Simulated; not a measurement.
**KCSN: consecutive steps of a trajectory**

Theory: DFT PBEsol, scalar-relativistic, plane waves, PAW. Settings: plane waves to 420 eV, k-mesh 2×2×1 (shifted by 0.5, 0.5, 0.0 steps), Fermi–Dirac smearing 0.1 eV. The mesh is coarse. No spin polarisation.

16 atoms, starting at 1.04 times the perfect crystal's volume (space group Ima2, the cell as given, not relaxed at this level); constant energy, velocities drawn at 1200 K, fixed cell; 129 steps of 1 fs. The run is short and not equilibrated.

Positions in Å, velocities in 0.01 Å/fs, forces in eV/Å; dE is the potential energy from the first frame shown.

```xyz
16
Lattice="0.0000 0.0000 -6.8396 0.0000 -6.8479 0.0000 -8.0146 0.0000 0.0000" Properties=species:S:1:pos:R:3:v100:R:3:forces:R:3 pbc="T T T" time_fs=43.00 dE_eV=0.0000 T_K=798
K    -4.0251   -3.3205   -1.8384   -0.0389    0.2172   -0.3227   -0.0410   -0.0503   -0.0894
K     0.1247    0.0361   -5.1210    0.2670    0.1021   -0.0538   -0.1420    0.0015   -0.1808
K    -0.1780   -3.4920   -1.6748   -0.3317   -0.1509    0.0024    0.3056    0.0695   -0.1857
K    -4.0723   -0.3569   -5.4166   -0.1703   -0.7542   -0.6351    0.0123    0.1412    0.1637
C    -1.8142   -6.3838   -1.6308   -0.4692    2.2132   -0.6531    0.4308   -2.6437   -1.3377
C    -6.0651   -3.2929   -4.7144    0.0184   -1.0615   -0.2883   -0.1672    2.8567    3.5296
C    -6.4015   -0.2154   -1.4578   -0.9510    0.3703    0.7950    0.2553   -0.7404   -0.2315
C    -1.8370   -3.6220   -4.8882    1.4509    0.7192   -0.0169   -0.9560   -0.8099    0.6276
S    -1.7326   -0.8275   -2.7588    0.6455   -0.0180   -0.0650   -0.6099    1.3610    0.9773
S    -5.9449   -4.1512   -6.1009    0.1496    0.6808    0.3139   -0.0001   -0.3972    0.2925
S    -1.7951   -2.4940   -6.1321    0.1587   -0.4090    0.3516    0.0139   -0.4464    0.9549
S    -6.1957   -5.8726   -2.6106   -0.2867    0.0588   -0.0615    0.0252   -0.3978    0.7954
N    -6.1409   -2.5742   -3.6942   -0.1833    0.0271    1.0982    0.3724   -2.8479   -3.9565
N    -1.7405   -5.6688   -0.7030    0.9417   -0.2879    0.4471   -0.2852    0.7350    0.4489
N    -6.4966   -1.1638   -0.7310   -1.0173   -0.9093    0.3828    0.1431    1.4482   -0.3535
N    -2.0211   -4.4507   -4.0290   -0.5456    0.1681   -0.2051    0.6427    1.7206   -1.4550
16
Lattice="0.0000 0.0000 -6.8396 0.0000 -6.8479 0.0000 -8.0146 0.0000 0.0000" Properties=species:S:1:pos:R:3:v100:R:3:forces:R:3 pbc="T T T" time_fs=44.00 dE_eV=0.1791 T_K=707
K    -4.0255   -3.3183   -1.8417   -0.0399    0.2160   -0.3251   -0.0444   -0.0449   -0.1052
K     0.1273    0.0371   -5.1216    0.2634    0.1021   -0.0582   -0.1518   -0.0067   -0.1760
K    -0.1813   -3.4935   -1.6748   -0.3241   -0.1491   -0.0023    0.3148    0.0819   -0.1979
K    -4.0740   -0.3644   -5.4229   -0.1700   -0.7508   -0.6309    0.0151    0.1346    0.1751
C    -1.8187   -6.3628   -1.6379   -0.4326    1.9816   -0.7749    0.4807   -3.1234   -1.6946
C    -6.0649   -3.3024   -4.7159    0.0022   -0.8057    0.0316   -0.2375    3.5112    4.4354
C    -6.4109   -0.2120   -1.4499   -0.9309    0.2937    0.7846    0.2442   -1.1670   -0.0263
C    -1.8229   -3.6151   -4.8881    1.3659    0.6381    0.0482   -1.1614   -1.2102    0.9936
S    -1.7262   -0.8274   -2.7593    0.6262    0.0258   -0.0346   -0.6705    1.5487    1.0435
S    -5.9434   -4.1444   -6.0977    0.1500    0.6659    0.3184    0.0243   -0.5908    0.0043
S    -1.7935   -2.4981   -6.1284    0.1601   -0.4196    0.3774    0.0765   -0.2605    0.7627
S    -6.1986   -5.8721   -2.6111   -0.2863    0.0456   -0.0355    0.0016   -0.4790    0.9284
N    -6.1427   -2.5749   -3.6846   -0.1560   -0.1846    0.8044    0.4216   -3.2974   -4.5719
N    -1.7311   -5.6714   -0.6984    0.9219   -0.2276    0.4879   -0.2885    1.0147    0.7357
N    -6.5067   -1.1724   -0.7273   -1.0058   -0.7919    0.3471    0.1914    1.9597   -0.6832
N    -2.0263   -4.4484   -4.0316   -0.4965    0.2938   -0.3111    0.7839    1.9292   -1.6237
16
Lattice="0.0000 0.0000 -6.8396 0.0000 -6.8479 0.0000 -8.0146 0.0000 0.0000" Properties=species:S:1:pos:R:3:v100:R:3:forces:R:3 pbc="T T T" time_fs=45.00 dE_eV=0.3112 T_K=640
K    -4.0259   -3.3161   -1.8449   -0.0411    0.2149   -0.3278   -0.0470   -0.0432   -0.1140
K     0.1300    0.0381   -5.1222    0.2595    0.1018   -0.0625   -0.1611   -0.0109   -0.1746
K    -0.1845   -3.4949   -1.6748   -0.3162   -0.1469   -0.0073    0.3234    0.0910   -0.2036
K    -4.0757   -0.3719   -5.4292   -0.1696   -0.7475   -0.6265    0.0185    0.1319    0.1821
C    -1.8228   -6.3442   -1.6463   -0.3912    1.7234   -0.9109    0.5488   -3.3040   -1.6927
C    -6.0650   -3.3091   -4.7138   -0.0183   -0.5112    0.4045   -0.2730    3.8224    4.8493
C    -6.4201   -0.2095   -1.4421   -0.9113    0.1887    0.7864    0.2455   -1.4473    0.0703
C    -1.8097   -3.6092   -4.8872    1.2660    0.5313    0.1360   -1.3244   -1.4477    1.1906
S    -1.7200   -0.8269   -2.7595    0.6052    0.0746   -0.0028   -0.7257    1.6895    1.0695
S    -5.9419   -4.1379   -6.0945    0.1510    0.6461    0.3155    0.0427   -0.7296   -0.1976
S    -1.7919   -2.5024   -6.1245    0.1633   -0.4247    0.3975    0.1337   -0.0748    0.5720
S    -6.2014   -5.8717   -2.6113   -0.2865    0.0299   -0.0057   -0.0212   -0.5609    1.0541
N    -6.1441   -2.5779   -3.6781   -0.1263   -0.4175    0.4822    0.4411   -3.4641   -4.7840
N    -1.7220   -5.6733   -0.6932    0.9011   -0.1567    0.5376   -0.3150    1.0443    0.7057
N    -6.5167   -1.1796   -0.7240   -0.9914   -0.6443    0.2925    0.2254    2.3261   -0.9015
N    -2.0310   -4.4448   -4.0353   -0.4389    0.4283   -0.4230    0.8882    1.9773   -1.6256
16
Lattice="0.0000 0.0000 -6.8396 0.0000 -6.8479 0.0000 -8.0146 0.0000 0.0000" Properties=species:S:1:pos:R:3:v100:R:3:forces:R:3 pbc="T T T" time_fs=46.00 dE_eV=0.3733 T_K=608
K    -4.0263   -3.3140   -1.8482   -0.0422    0.2138   -0.3306   -0.0488   -0.0454   -0.1154
K     0.1325    0.0391   -5.1228    0.2554    0.1016   -0.0668   -0.1696   -0.0110   -0.1764
K    -0.1876   -3.4964   -1.6749   -0.3081   -0.1446   -0.0123    0.3315    0.0966   -0.2023
K    -4.0774   -0.3793   -5.4355   -0.1691   -0.7443   -0.6219    0.0223    0.1333    0.1850
C    -1.8265   -6.3283   -1.6561   -0.3432    1.4616   -1.0323    0.6473   -3.2142   -1.3298
C    -6.0653   -3.3126   -4.7078   -0.0402   -0.2054    0.7907   -0.2714    3.7909    4.7644
C    -6.4291   -0.2082   -1.4342   -0.8909    0.0681    0.7911    0.2610   -1.5571    0.0473
C    -1.7976   -3.6045   -4.8854    1.1553    0.4129    0.2320   -1.4313   -1.5002    1.1993
S    -1.7141   -0.8259   -2.7594    0.5826    0.1269    0.0293   -0.7749    1.7881    1.0620
S    -5.9404   -4.1315   -6.0914    0.1524    0.6231    0.3083    0.0523   -0.7983   -0.2820
S    -1.7902   -2.5066   -6.1205    0.1681   -0.4242    0.4120    0.1854    0.1029    0.3918
S    -6.2043   -5.8715   -2.6112   -0.2875    0.0118    0.0278   -0.0430   -0.6448    1.1728
N    -6.1452   -2.5833   -3.6749   -0.0962   -0.6527    0.1584    0.4318   -3.3648   -4.6172
N    -1.7131   -5.6745   -0.6876    0.8773   -0.0915    0.5740   -0.3776    0.8477    0.3499
N    -6.5265   -1.1853   -0.7214   -0.9753   -0.4772    0.2271    0.2431    2.5248   -0.9985
N    -2.0351   -4.4399   -4.0401   -0.3758    0.5602   -0.5290    0.9421    1.8515   -1.4508
16
Lattice="0.0000 0.0000 -6.8396 0.0000 -6.8479 0.0000 -8.0146 0.0000 0.0000" Properties=species:S:1:pos:R:3:v100:R:3:forces:R:3 pbc="T T T" time_fs=47.00 dE_eV=0.3718 T_K=607
K    -4.0268   -3.3119   -1.8515   -0.0435    0.2126   -0.3334   -0.0498   -0.0512   -0.1096
K     0.1351    0.0401   -5.1235    0.2511    0.1013   -0.0713   -0.1774   -0.0073   -0.1813
K    -0.1906   -3.4978   -1.6751   -0.2998   -0.1422   -0.0172    0.3389    0.0990   -0.1942
K    -4.0791   -0.3868   -5.4417   -0.1685   -0.7409   -0.6174    0.0268    0.1385    0.1841
C    -1.8297   -6.3150   -1.6669   -0.2860    1.2148   -1.1132    0.7769   -2.9308   -0.6831
C    -6.0658   -3.3132   -4.6980   -0.0603    0.0836    1.1489   -0.2294    3.4027    4.1552
C    -6.4379   -0.2082   -1.4262   -0.8687   -0.0543    0.7892    0.2911   -1.4888   -0.0944
C    -1.7866   -3.6010   -4.8826    1.0387    0.2981    0.3208   -1.4721   -1.3594    1.0139
S    -1.7084   -0.8244   -2.7589    0.5587    0.1816    0.0607   -0.8177    1.8495    1.0276
S    -5.9389   -4.1254   -6.0883    0.1540    0.5991    0.3004    0.0520   -0.7963   -0.2429
S    -1.7885   -2.5109   -6.1163    0.1743   -0.4187    0.4214    0.2319    0.2679    0.2277
S    -6.2072   -5.8715   -2.6107   -0.2891   -0.0089    0.0648   -0.0635   -0.7295    1.2829
N    -6.1460   -2.5910   -3.6749   -0.0679   -0.8714   -0.1402    0.3910   -2.9858   -4.0518
N    -1.7045   -5.6751   -0.6818    0.8478   -0.0452    0.5770   -0.4771    0.4963   -0.2608
N    -6.5362   -1.1892   -0.7195   -0.9586   -0.3025    0.1591    0.2433    2.5472   -0.9739
N    -2.0385   -4.4336   -4.0458   -0.3112    0.6773   -0.6168    0.9349    1.5480   -1.0993
16
Lattice="0.0000 0.0000 -6.8396 0.0000 -6.8479 0.0000 -8.0146 0.0000 0.0000" Properties=species:S:1:pos:R:3:v100:R:3:forces:R:3 pbc="T T T" time_fs=48.00 dE_eV=0.3398 T_K=622
K    -4.0272   -3.3097   -1.8549   -0.0447    0.2112   -0.3359   -0.0498   -0.0598   -0.0974
K     0.1375    0.0411   -5.1243    0.2467    0.1012   -0.0758   -0.1843   -0.0003   -0.1881
K    -0.1936   -3.4992   -1.6753   -0.2914   -0.1398   -0.0218    0.3456    0.0990   -0.1801
K    -4.0808   -0.3942   -5.4478   -0.1677   -0.7374   -0.6129    0.0317    0.1467    0.1801
C    -1.8322   -6.3040   -1.6783   -0.2176    0.9946   -1.1359    0.9265   -2.5505    0.1177
C    -6.0665   -3.3110   -4.6848   -0.0753    0.3259    1.4357   -0.1427    2.6314    2.9844
C    -6.4465   -0.2093   -1.4184   -0.8436   -0.1642    0.7715    0.3351   -1.2475   -0.3457
C    -1.7768   -3.5986   -4.8789    0.9217    0.2020    0.3874   -1.4409   -1.0313    0.6439
S    -1.7029   -0.8223   -2.7581    0.5335    0.2377    0.0908   -0.8540    1.8785    0.9724
S    -5.9373   -4.1195   -6.0854    0.1554    0.5760    0.2952    0.0434   -0.7372   -0.1002
S    -1.7867   -2.5150   -6.1120    0.1820   -0.4083    0.4260    0.2739    0.4184    0.0814
S    -6.2101   -5.8717   -2.6099   -0.2913   -0.0321    0.1049   -0.0822   -0.8119    1.3818
N    -6.1465   -2.6007   -3.6777   -0.0436   -1.0530   -0.3841    0.3132   -2.2869   -3.0302
N    -1.6962   -5.6754   -0.6761    0.8107   -0.0253    0.5335   -0.6023    0.0814   -1.0042
N    -6.5457   -1.1913   -0.7182   -0.9424   -0.1323    0.0969    0.2262    2.3955   -0.8336
N    -2.0413   -4.4263   -4.0524   -0.2493    0.7676   -0.6747    0.8605    1.0746   -0.5823
16
Lattice="0.0000 0.0000 -6.8396 0.0000 -6.8479 0.0000 -8.0146 0.0000 0.0000" Properties=species:S:1:pos:R:3:v100:R:3:forces:R:3 pbc="T T T" time_fs=49.00 dE_eV=0.3260 T_K=628
K    -4.0277   -3.3076   -1.8582   -0.0459    0.2096   -0.3381   -0.0489   -0.0705   -0.0803
K     0.1400    0.0422   -5.1250    0.2420    0.1014   -0.0806   -0.1906    0.0091   -0.1962
K    -0.1965   -3.5006   -1.6755   -0.2828   -0.1373   -0.0260    0.3516    0.0975   -0.1616
K    -4.0824   -0.4015   -5.4539   -0.1669   -0.7337   -0.6085    0.0368    0.1572    0.1738
C    -1.8340   -6.2951   -1.6896   -0.1370    0.8055   -1.0934    1.0786   -2.1591    0.9386
C    -6.0673   -3.3066   -4.6693   -0.0813    0.4902    1.6050   -0.0081    1.4597    1.2311
C    -6.4548   -0.2115   -1.4108   -0.8144   -0.2485    0.7299    0.3914   -0.8525   -0.6891
C    -1.7682   -3.5969   -4.8748    0.8100    0.1387    0.4182   -1.3399   -0.5459    0.1226
S    -1.6977   -0.8196   -2.7571    0.5074    0.2943    0.1190   -0.8839    1.8790    0.9018
S    -5.9358   -4.1139   -6.0824    0.1565    0.5552    0.2953    0.0297   -0.6445    0.1050
S    -1.7849   -2.5190   -6.1078    0.1908   -0.3937    0.4265    0.3118    0.5566   -0.0507
S    -6.2130   -5.8721   -2.6086   -0.2940   -0.0577    0.1477   -0.0982   -0.8878    1.4660
N    -6.1469   -2.6120   -3.6826   -0.0262   -1.1740   -0.5398    0.1920   -1.2254   -1.4901
N    -1.6883   -5.6756   -0.6711    0.7646   -0.0334    0.4385   -0.7357   -0.3156   -1.7517
N    -6.5551   -1.1918   -0.7176   -0.9280    0.0220    0.0478    0.1928    2.0840   -0.5901
N    -2.0435   -4.4183   -4.0593   -0.1949    0.8204   -0.6923    0.7205    0.4580    0.0710
```

What is the next frame?

```xyz
16
Lattice="0.0000 0.0000 -6.8396 0.0000 -6.8479 0.0000 -8.0146 0.0000 0.0000" Properties=species:S:1:pos:R:3:v100:R:3:forces:R:3 pbc="T T T" time_fs=50.00 dE_eV=0.3771 T_K=601
K    -4.0281   -3.3056   -1.8616   -0.0471    0.2077   -0.3399   -0.0474   -0.0822   -0.0612
K     0.1424    0.0432   -5.1259    0.2373    0.1017   -0.0855   -0.1963    0.0196   -0.2043
K    -0.1993   -3.5020   -1.6758   -0.2740   -0.1350   -0.0298    0.3568    0.0955   -0.1413
K    -4.0841   -0.4088   -5.4600   -0.1659   -0.7296   -0.6043    0.0421    0.1687    0.1668
C    -1.8350   -6.2879   -1.7002   -0.0449    0.6457   -0.9887    1.2155   -1.8179    1.6689
C    -6.0681   -3.3012   -4.6527   -0.0747    0.5458    1.6124    0.1717   -0.0754   -1.0466
C    -6.4628   -0.2143   -1.4038   -0.7803   -0.2963    0.6581    0.4572   -0.3374   -1.0990
C    -1.7606   -3.5958   -4.8706    0.7087    0.1183    0.4036   -1.1828    0.0372   -0.4872
S    -1.6928   -0.8164   -2.7558    0.4804    0.3504    0.1449   -0.9075    1.8544    0.8203
S    -5.9342   -4.1084   -6.0795    0.1572    0.5373    0.3017    0.0153   -0.5452    0.3224
S    -1.7829   -2.5229   -6.1035    0.2007   -0.3749    0.4230    0.3459    0.6881   -0.1765
S    -6.2160   -5.8728   -2.6069   -0.2972   -0.0854    0.1928   -0.1109   -0.9523    1.5322
N    -6.1471   -2.6242   -3.6885   -0.0187   -1.2096   -0.5717    0.0260    0.1912    0.5617
N    -1.6809   -5.6761   -0.6673    0.7097   -0.0662    0.2956   -0.8593   -0.6371   -2.3977
N    -6.5643   -1.1909   -0.7173   -0.9163    0.1503    0.0184    0.1457    1.6414   -0.2644
N    -2.0452   -4.4099   -4.0662   -0.1519    0.8276   -0.6621    0.5281   -0.2489    0.8058
```

Wall time of the runs with 16 atoms in the input: PBEsol single point, 0.94 s; PBEsol dynamics run, 66 s. They ran on 4 threads (processor not recorded). Launch command: `dft run input.yaml --threads 4 --pin off --max-ram 5120MiB --backend cpu --events-out ev --progress --plain --runs-dir out`. The times give a sense of scale, and aren't a controlled comparison. The program was a development build.
